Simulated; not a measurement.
**TaRu: the effect of functional**

TaRu:

```xyz
2
Lattice="3.0325 0.0000 0.0000 0.0000 3.0325 0.0000 0.0000 0.0000 3.3663" Properties=species:S:1:pos:R:3 pbc="T T T"
Ta    1.5163    1.5163    1.6831
Ru    0.0000    0.0000    0.0000
```

The cell isn't the ideal one: volume scaled by 0.98.

Alike in all runs:

```yaml
Program: an electronic-structure code
Task: single point
Potentials_or_basis: built-in PAW
k_mesh: 9 × 9 × 8
Occupations: fermi-dirac, width 0.05 eV
Spin: no spin polarisation
```

```csv
functional,cutoff,pressure (GPa)
LDA,420 eV (not typed: the program's choice for these potentials),-5.4
PBEsol,420 eV (not typed: the program's choice for these potentials),?
r2SCAN,500 eV (not typed: the program's choice for these potentials),4.4
```

Question: What does the run with functional PBEsol give?

Answer: Pressure 0.3 GPa.

Caveats: the PAW data sets come from PBE, with cores solved anew for the run's functional, which leaves a small shift of forces and pressure.

Timing: 3 timed runs behind this (inputs of 2 atoms) needed 6.1 to 15 s of wall time each, on 2 threads of Intel Xeon at 2.5 GHz (Skylake/Cascade Lake). The hosts were shared, so the times are rough. The program was a development build.
